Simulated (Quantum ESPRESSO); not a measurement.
# Nb3Si (Pm-3m) in Quantum ESPRESSO: convergence with smearing width

Aim: find how far smearing width must go before the results for Nb3Si settle, at PBE. This setting moves, with any that are tied to it; all else stays.

All numbers are computed with Quantum ESPRESSO 7.5; they aren't measurements. Logs are shortened: lines on timing, memory, paths and dates and some standing lists are left out, and cuts for length are marked.

## Step 1: The crystal as given

It takes space group Pm-3m (No. 221, cubic). The conventional cell has a = 4.220 Å, b = 4.220 Å, c = 4.220 Å, α = 90.00°, β = 90.00°, γ = 90.00°. Around Nb (site symmetry 4/mmm) lie 8 Nb at 2.98 Å and 4 Si at 2.98 Å. Around Si (site symmetry m-3m) lie 12 Nb at 2.98 Å.

## Step 2: With smearing width 0.5 eV

The input, pw.in:

```
&CONTROL
  calculation = 'scf'
  prefix = 'pwscf'
  outdir = './tmp'
  pseudo_dir = './pseudo'
  tprnfor = .true.
  tstress = .true.
  disk_io = 'nowf'
/
&SYSTEM
  ibrav = 0
  nat = 4
  ntyp = 2
  ecutwfc = 82
  nbnd = 30
  occupations = 'smearing'
  smearing = 'gaussian'
  degauss = 0.03674932
/
&ELECTRONS
  conv_thr = 8d-10
  electron_maxstep = 120
  mixing_beta = 0.5
/
ATOMIC_SPECIES
Nb    92.9064 Nb.upf
Si    28.0850 Si.upf
CELL_PARAMETERS angstrom
   4.2200000000    0.0000000000    0.0000000000
   0.0000000000    4.2200000000    0.0000000000
   0.0000000000    0.0000000000    4.2200000000
ATOMIC_POSITIONS crystal
Nb     0.5000000000    0.5000000000    0.0000000000
Nb     0.5000000000    0.0000000000    0.5000000000
Nb     0.0000000000    0.5000000000    0.5000000000
Si     0.0000000000    0.0000000000    0.0000000000
K_POINTS automatic
6 6 6 0 0 0
```

Potentials or basis: unnamed-code NC SR PBE.

Run with:

```
> OMP_NUM_THREADS=1 pw.x -in pw.in > pw.out
```

It took 67 s on 1 thread of Arm Neoverse V1, shared host; peak memory 0.17 GiB.

What came out:

```yaml
Free_energy: -5534.4937 eV
Pressure: -15.1 GPa
Band_gap_on_the_k_mesh: none (metal or under the smearing width)
```

## Step 3: With smearing width 0.3 eV

pw.in, as its differences from that of step 2:

```diff
@@ -17,3 +17,3 @@
   smearing = 'gaussian'
-  degauss = 0.03674932
+  degauss = 0.02204959
 /
```

Potentials or basis: unnamed-code NC SR PBE.

Run with:

```
> OMP_NUM_THREADS=1 pw.x -in pw.in > pw.out
```

Wall time 65 s (1 thread of Arm Neoverse V1, shared host); peak memory 0.17 GiB.

What came out:

```yaml
Free_energy: -5534.3376 eV
Pressure: -15.3 GPa
Band_gap_on_the_k_mesh: none (metal or under the smearing width)
```

## Step 4: With smearing width 0.2 eV

pw.in, as its differences from that of step 3:

```diff
@@ -17,3 +17,3 @@
   smearing = 'gaussian'
-  degauss = 0.02204959
+  degauss = 0.01469973
 /
```

Run with:

```
> OMP_NUM_THREADS=1 pw.x -in pw.in > pw.out
```

Wall time 65 s (1 thread of Arm Neoverse V1, shared host); peak memory 0.17 GiB.

What came out:

| Quantity | Value |
| --- | --- |
| Free energy | -5534.2788 eV |
| Pressure | -15.4 GPa |
| Band gap on the k mesh | none (metal or under the smearing width) |

## Step 5: With smearing width 0.136 eV

pw.in, as its differences from that of step 4:

```diff
@@ -17,3 +17,3 @@
   smearing = 'gaussian'
-  degauss = 0.01469973
+  degauss = 0.00999582
 /
```

Run with:

```
> OMP_NUM_THREADS=1 pw.x -in pw.in > pw.out
```

Run time: 65 s. Hardware: 1 thread of Arm Neoverse V1, shared host; peak memory 0.17 GiB.

Results:

| Property | Result |
| --- | --- |
| Free energy | -5534.2501 eV |
| Pressure | -15.4 GPa |
| Band gap on the k mesh | none (metal or under the smearing width) |

## Step 6: With smearing width 0.1 eV

pw.in, as its differences from that of step 5:

```diff
@@ -17,3 +17,3 @@
   smearing = 'gaussian'
-  degauss = 0.00999582
+  degauss = 0.00734986
 /
```

Potentials or basis: unnamed-code NC SR PBE.

Run with:

```
> OMP_NUM_THREADS=1 pw.x -in pw.in > pw.out
```

Wall time 69 s (1 thread of Arm Neoverse V1, shared host); peak memory 0.17 GiB.

Results (log left out):

```yaml
Free_energy: -5534.2381 eV
Pressure: -15.5 GPa
Band_gap_on_the_k_mesh: none (metal or under the smearing width)
```

## Step 7: With smearing width 0.05 eV

pw.in, as its differences from that of step 6:

```diff
@@ -17,3 +17,3 @@
   smearing = 'gaussian'
-  degauss = 0.00734986
+  degauss = 0.00367493
 /
```

Run with:

```
> OMP_NUM_THREADS=1 pw.x -in pw.in > pw.out
```

Wall time 57 s (1 thread of Arm Neoverse V1, shared host); peak memory 0.17 GiB.

The run converged. Its results:

| Property | Result |
| --- | --- |
| Free energy | -5534.2274 eV |
| Pressure | -15.5 GPa |
| Band gap on the k mesh | none (metal or under the smearing width) |

## Step 8: With smearing width 0.025 eV

pw.in, as its differences from that of step 7:

```diff
@@ -17,3 +17,3 @@
   smearing = 'gaussian'
-  degauss = 0.00367493
+  degauss = 0.00183747
 /
```

Run with:

```
> OMP_NUM_THREADS=1 pw.x -in pw.in > pw.out
```

Wall time 68 s (1 thread of Arm Neoverse V1, shared host); peak memory 0.17 GiB.

It converged, with:

- Free energy: -5534.2250 eV
- Pressure: -15.5 GPa
- Band gap on the k mesh: none (metal or under the smearing width)

## Step 9: With smearing width 0.01 eV

pw.in, as its differences from that of step 8:

```diff
@@ -17,3 +17,3 @@
   smearing = 'gaussian'
-  degauss = 0.00183747
+  degauss = 0.00073499
 /
```

Potentials or basis: unnamed-code NC SR PBE.

Run with:

```
> OMP_NUM_THREADS=1 pw.x -in pw.in > pw.out
```

pw.out:

```text
[... set-up lines left out ...]
     Self-consistent Calculation

     iteration #  1     ecut=    82.00 Ry     beta= 0.50
     Davidson diagonalization with overlap
     ethr =  1.00E-02,  avg # of iterations =  3.0

     Threshold (ethr) on eigenvalues was too large:
     Diagonalizing with lowered threshold

     Davidson diagonalization with overlap
     ethr =  8.63E-04,  avg # of iterations =  1.9

     total energy              =    -406.67431107 Ry
     estimated scf accuracy    <       0.40849754 Ry

     iteration #  2     ecut=    82.00 Ry     beta= 0.50
     Davidson diagonalization with overlap
     ethr =  9.50E-04,  avg # of iterations =  2.4

     total energy              =    -406.73779670 Ry
     estimated scf accuracy    <       0.08129557 Ry

     iteration #  3     ecut=    82.00 Ry     beta= 0.50
     Davidson diagonalization with overlap
     ethr =  1.89E-04,  avg # of iterations =  2.0

     total energy              =    -406.75671435 Ry
     estimated scf accuracy    <       0.01199143 Ry
[... 33 lines left out ...]
     total energy              =    -406.75798405 Ry
     estimated scf accuracy    <       0.00000006 Ry

     iteration #  9     ecut=    82.00 Ry     beta= 0.50
     Davidson diagonalization with overlap
     ethr =  1.48E-10,  avg # of iterations =  3.0

     total energy              =    -406.75798406 Ry
     estimated scf accuracy    <          5.6E-09 Ry

     iteration # 10     ecut=    82.00 Ry     beta= 0.50
     Davidson diagonalization with overlap
     ethr =  1.30E-11,  avg # of iterations =  3.4

     End of self-consistent calculation

          k = 0.0000 0.0000 0.0000 (  6403 PWs)   bands (ev):

   -39.8985 -39.7079 -39.7079 -16.2558 -16.2558 -16.2558 -15.8039 -15.8039
   -15.8039 -15.4623 -15.4623 -15.4623   5.8007  10.5182  12.1300  12.1300
    12.4438  12.4438  12.4438  14.5149  14.5149  14.5149  16.2967  16.2967
    16.2967  18.2863  18.2863  18.3228  19.4160  20.0684

          k = 0.0000 0.0000 0.1667 (  6387 PWs)   bands (ev):

   -39.8873 -39.7192 -39.7077 -16.2265 -16.2265 -16.2117 -15.8146 -15.8146
   -15.8084 -15.5200 -15.4836 -15.4836   6.0345  10.7387  11.7172  12.4329
    12.4342  12.4342  12.5639  14.3508  14.3508  14.4014  16.0288  16.8833
    16.8833  17.8472  18.2961  18.9017  18.9602  19.2197

          k = 0.0000 0.0000 0.3333 (  6359 PWs)   bands (ev):

   -39.8583 -39.7483 -39.7075 -16.1548 -16.1548 -16.0903 -15.8487 -15.8487
   -15.8174 -15.6683 -15.5264 -15.5264   6.6305  10.4069  11.6015  12.3346
    12.3346  12.8604  13.2195  14.5069  14.5069  14.7398  15.4587  16.7936
    17.0184  17.0184  17.6700  18.4411  18.4803  19.0696
[... 31 lines left out ...]
   -39.8248 -39.7552 -39.7332 -16.2144 -16.0620 -16.0411 -15.9473 -15.8592
   -15.8126 -15.6370 -15.6362 -15.4639   7.1684  10.8046  11.2331  11.9472
    12.5062  13.3895  13.6421  14.0258  14.2232  15.3821  15.8386  16.2014
    16.6650  17.0256  17.1051  17.6202  18.2543  19.2586

          k = 0.0000 0.3333-0.5000 (  6350 PWs)   bands (ev):

   -39.8029 -39.7710 -39.7391 -16.1918 -16.1327 -15.9758 -15.8947 -15.8779
   -15.8732 -15.6860 -15.5860 -15.4682   7.4016  10.5897  11.2431  11.8525
    12.9066  13.5904  13.8050  13.8587  14.9127  14.9513  15.5896  15.8017
    16.6742  16.7854  17.2395  17.3188  17.8690  19.0909

          k = 0.0000-0.5000-0.5000 (  6304 PWs)   bands (ev):

   -39.7710 -39.7709 -39.7709 -16.2362 -16.1398 -15.8943 -15.8943 -15.8774
   -15.8774 -15.7873 -15.5421 -15.4465   7.5364  10.9409  10.9409  11.7344
    13.4073  13.6985  13.6985  13.8283  14.9423  14.9423  15.8254  16.1544
    16.1544  16.1893  16.6378  17.3033  17.4914  19.9878

          k = 0.1667 0.1667 0.1667 (  6394 PWs)   bands (ev):

   -39.8667 -39.7236 -39.7236 -16.2759 -16.1160 -16.1160 -15.8605 -15.8605
   -15.7395 -15.6999 -15.4786 -15.4786   6.4443  10.9774  11.8799  11.9953
    11.9953  12.9085  12.9085  13.7590  14.7216  14.7216  16.4551  16.6970
    16.6970  17.5191  17.5191  17.8771  19.0834  19.0834

          k = 0.1667 0.1667 0.3333 (  6360 PWs)   bands (ev):

   -39.8408 -39.7494 -39.7233 -16.2524 -16.0710 -16.0526 -15.9198 -15.8650
   -15.7837 -15.7030 -15.5114 -15.4989   6.9147  10.6244  11.5642  12.1512
    12.3405  13.2189  13.2881  14.0545  14.6198  14.7187  16.0371  16.4638
    16.6444  17.2178  17.2971  17.5853  18.8984  19.2585
[... 10 lines left out ...]
   -39.8188 -39.7550 -39.7390 -16.2751 -16.1270 -16.0444 -15.9765 -15.8398
   -15.7643 -15.6319 -15.5494 -15.4676   7.1834  10.6603  11.4494  12.1991
    12.6112  13.2272  13.6901  14.0241  14.3831  14.7538  16.3238  16.3408
    16.5594  16.6850  17.0359  17.4098  18.7137  19.2035

          k = 0.1667 0.3333-0.5000 (  6364 PWs)   bands (ev):

   -39.7985 -39.7709 -39.7432 -16.2482 -16.1911 -16.0581 -16.0078 -15.8187
   -15.7150 -15.5898 -15.5855 -15.4710   7.3303  10.7736  11.1710  12.2523
    12.8249  13.4064  13.6787  14.0727  14.5567  14.6817  16.0404  16.1206
    16.5532  16.7455  17.0539  17.4110  18.4520  18.8180

          k = 0.1667-0.5000-0.5000 (  6344 PWs)   bands (ev):

   -39.7708 -39.7707 -39.7707 -16.2593 -16.2351 -16.0589 -16.0589 -15.7132
   -15.7132 -15.6641 -15.5419 -15.4461   7.3819  11.1409  11.1409  12.0295
    12.7528  13.4929  13.4929  14.4788  14.8243  14.8243  15.6230  16.1961
    16.4585  16.4585  16.7434  17.3736  18.0556  19.0205

          k = 0.3333 0.3333 0.3333 (  6364 PWs)   bands (ev):

   -39.8026 -39.7547 -39.7547 -16.3481 -16.1409 -16.1409 -16.1174 -15.6821
   -15.6821 -15.6081 -15.4803 -15.4803   7.1918  10.7490  12.0079  12.0079
    12.8401  13.2103  13.2103  14.5486  14.5486  14.5870  15.6745  16.5148
    16.5148  16.6867  17.2176  17.2176  18.8771  18.8771

          k = 0.3333 0.3333-0.5000 (  6346 PWs)   bands (ev):

   -39.7865 -39.7705 -39.7545 -16.3664 -16.1961 -16.1771 -16.1344 -15.6645
   -15.5966 -15.5780 -15.4934 -15.4758   7.1853  11.2260  11.3663  12.6191
    12.7069  12.9692  13.2127  14.6443  14.6525  14.9152  15.3786  16.3167
    16.5325  16.9718  17.0587  17.2720  18.3157  18.8497

          k = 0.3333-0.5000-0.5000 (  6340 PWs)   bands (ev):

   -39.7704 -39.7703 -39.7703 -16.4092 -16.2329 -16.1854 -16.1854 -15.5872
   -15.5872 -15.5414 -15.5068 -15.4454   7.1130  11.6173  11.6173  12.1423
    12.6233  13.1144  13.1144  14.8033  14.8033  15.0365  15.3662  16.4244
    16.4244  16.6592  16.9603  17.1575  18.0055  19.0496

          k =-0.5000-0.5000-0.5000 (  6272 PWs)   bands (ev):

   -39.7701 -39.7701 -39.7701 -16.4671 -16.2318 -16.2318 -16.2318 -15.5411
   -15.5411 -15.5411 -15.4450 -15.4450   6.9934  11.9196  11.9196  11.9196
    12.9380  12.9380  12.9380  14.8261  14.8261  14.8261  16.1413  16.1413
    16.1413  16.4486  17.0577  17.0577  17.5853  19.4858

     the Fermi energy is    14.8678 ev

!    total energy              =    -406.75798406 Ry
     estimated scf accuracy    <          5.5E-10 Ry
     smearing contrib. (-TS)   =      -0.00002149 Ry
     internal energy E=F+TS    =    -406.75796258 Ry

     The total energy is F=E-TS. E is the sum of the following terms:
     one-electron contribution =     -78.35029267 Ry
     hartree contribution      =      58.76373918 Ry
     xc contribution           =    -104.23337912 Ry
     ewald contribution        =    -282.93802996 Ry

     convergence has been achieved in  10 iterations

     Forces acting on atoms (cartesian axes, Ry/au):

     atom    1 type  1   force =     0.00000000    0.00000000    0.00000000
     atom    2 type  1   force =     0.00000000    0.00000000    0.00000000
     atom    3 type  1   force =     0.00000000    0.00000000    0.00000000
     atom    4 type  2   force =     0.00000000    0.00000000    0.00000000

     Total force =     0.000000     Total SCF correction =     0.000000

     Computing stress (Cartesian axis) and pressure

          total   stress  (Ry/bohr**3)                   (kbar)     P=     -155.42
  -0.00105652   0.00000000   0.00000000         -155.42        0.00        0.00
   0.00000000  -0.00105652   0.00000000            0.00     -155.42        0.00
   0.00000000   0.00000000  -0.00105652            0.00        0.00     -155.42

=------------------------------------------------------------------------------=
   JOB DONE.
=------------------------------------------------------------------------------=
```

Run time: 64 s. Hardware: 1 thread of Arm Neoverse V1, shared host; peak memory 0.17 GiB.

Results:

```
Free energy            : -5534.2243 eV
Pressure               : -15.5 GPa
Band gap on the k mesh : none (metal or under the smearing width)
```

## Step 10: Summary

| smearing width | energy less the tightest run, at zero smearing (meV/atom) | pressure (GPa) | SCF cycles | CPU time (s) | peak memory (GiB) |
| --- | --- | --- | --- | --- | --- |
| 0.5 eV | -10.64 | -15.08 | 10 | 67 | 0.17 |
| 0.3 eV | -3.74 | -15.28 | 10 | 65 | 0.17 |
| 0.2 eV | -0.89 | -15.36 | 10 | 65 | 0.17 |
| 0.136 eV | -0.06 | -15.41 | 10 | 65 | 0.17 |
| 0.1 eV | 0.09 | -15.45 | 11 | 69 | 0.17 |
| 0.05 eV | 0.06 | -15.51 | 9 | 57 | 0.17 |
| 0.025 eV | -0.01 | -15.54 | 11 | 68 | 0.17 |
| 0.01 eV | 0.00 | -15.54 | 10 | 64 | 0.17 |

Against the tightest run, the energy stays within 1 meV/atom from 0.2 eV on; the pressure stays within 0.1 GPa from 0.1 eV on. Narrower smearing needs a denser k mesh, so at a fixed mesh the narrowest width isn't the most accurate. The tightest run that finished is the yardstick and may itself not be fully converged.

Caveats: so large a pressure means that the cell lies far from this level's equilibrium, or that cutoff or potentials fall short.
